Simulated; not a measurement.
SiO₂: the gap under pressure

SiO₂, Ama2, a = 8.291 Å, b = 8.793 Å, c = 4.977 Å. This isn't the usual stable structure of the compound. The program: r2SCAN, PAW, 500 eV, Γ-centred 4×6×6 mesh on 12 atoms, Gaussian smearing 0.02 eV; no spin polarisation. Cell and atoms are relaxed at each pressure, and no other structure is tried, so the rows at high pressure may lie past a change of phase. The gap is sought over the whole zone. The pressures are the targets, met within 0.02 GPa.

| P (GPa) | gap y (eV) |
| --- | --- |
| -2.0 | ? |
| 0.0 | 6.407 |
| 2.0 | 6.630 |
| 5.0 | 6.854 |
| 10.0 | 7.052 |
| 20.0 | 7.066 |

Problem. Fit y = E0 + αP + βP² to the other rows and predict the missing gap.

Solution. Least squares on the rows shown. y = 6.4287 + 0.097453 P − 0.0032896 P². So α = 97.5 meV/GPa, but the rows at 0 and 2 GPa alone give 111 meV/GPa, so the parabola doesn't give the slope at zero pressure. With a term in P³ added, the coefficient of P becomes 0.1218, 25 % more, which shows how far this figure hangs on the form. At P = -2.0 the fit asked for gives 6.221 eV. The run gave 6.137 eV, so the fit is 0.084 eV too high, 9 % of the span of the series, against an rms of 0.019 eV on the fitted rows. The row lies outside the fitted range. With a term in P³ added, a fit to the same known rows predicts 6.136 eV, so most of the miss is curvature that the known rows already hold. Also, among the fitted rows a band edge sits at another point of the zone at 5, 10, 20 GPa than at zero pressure, so one curve spans more than one gap, which can bend the series. The parabola turns at P = 14.8, between the two outer rows, which can neither show nor exclude a turn there.

Semilocal functionals give gaps under the measured ones; changes of the gap mostly carry over better.

Timing: 11 of the runs behind this (inputs of 12 atoms) took 53 s to 5.8 min of wall time each (median 2.1 min), on 2 threads of various AMD EPYC and Intel Xeon processors. For example: r2SCAN cell relaxation, 1.8 min. Launch command: `dft run input.yaml --threads 2 --pin off --max-ram 5120MiB --backend cpu --events-out ev --progress --plain --runs-dir out`. The hosts were shared, and the program was a development build.
